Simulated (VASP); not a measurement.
Crystal: ZnFe3C.

```xyz
5
Lattice="3.7729 0.0000 0.0000 0.0000 3.7729 0.0000 0.0000 0.0000 3.7729" Properties=species:S:1:pos:R:3 pbc="T T T"
Zn    0.0000    0.0000    0.0000
Fe    1.8864    1.8864    0.0000
Fe    0.0000    1.8864    1.8864
Fe    1.8864    0.0000    1.8864
C     1.8864    1.8864    1.8864
```

The cell comes from a database or a generator and needn't be the stable form of this composition.

| Property | Result |
| --- | --- |
| Program | VASP 6.6.1 |
| Task | single point |
| Functional | PBE |
| Potentials or basis | VASP PAW PBE potentials, release 64 (Zn, Fe, C) |
| Cutoff | 520 eV |
| k mesh | 7 × 7 × 7 |
| Occupations | fermi-dirac, width 0.05 eV |
| Spin | collinear spin, ferromagnetic start |
| Starting moments | [0.0, 3.0, 3.0, 3.0, 0.0] μB |

On this cell: pressure 0.0 GPa; largest force zero by symmetry; net moment 4.10 μB per cell; site moments Zn -0.07; Fe +1.45; C -0.12 μB; band gap on the k mesh none (metal or under the smearing width).

The same run follows on a disturbed copy (atoms moved at random, drawn with an rms of 0.05 Å):

```xyz
5
Lattice="3.7729 0.0000 0.0000 0.0000 3.7729 0.0000 0.0000 0.0000 3.7729" Properties=species:S:1:pos:R:3 pbc="T T T"
Zn   -0.0024   -0.0556    0.0017
Fe    1.8246    1.8808   -0.0480
Fe    0.0833    1.9181    1.8806
Fe    1.8927    0.0204    1.8687
C     1.8026    1.8566    1.8990
```

Problem. What does the disturbed cell give?

Solution. The energy (extrapolated to zero smearing) moves by +66.9 meV/atom; pressure 3.7 GPa; largest force 3.513 eV/Å; net moment 4.05 μB per cell; site moments Zn -0.07; Fe +1.48, +1.32, +1.51; C -0.11 μB; band gap on the k mesh none (metal or under the smearing width).

Forces on the atoms (eV/Å):
```
Zn  -0.217  0.371 -0.056
Fe   0.697  0.016  1.183
Fe  -3.502 -0.232 -0.166
Fe   0.154 -0.816 -0.042
C    2.868  0.660 -0.919
```

Stress tensor (GPa, compression positive):
```
 7.47 -0.91  0.64
-0.91  1.34  0.20
 0.64  0.20  2.32
```

Of two timed runs behind this (PBE single point; inputs of 5 atoms), the shorter took 51 s of wall time and the longer 9.2 min, on one MPI rank of Intel Xeon 6975P-C (Granite Rapids). Launch command: `mpirun -np 1 vasp_std > vasp.out`. The hosts were shared with other jobs.
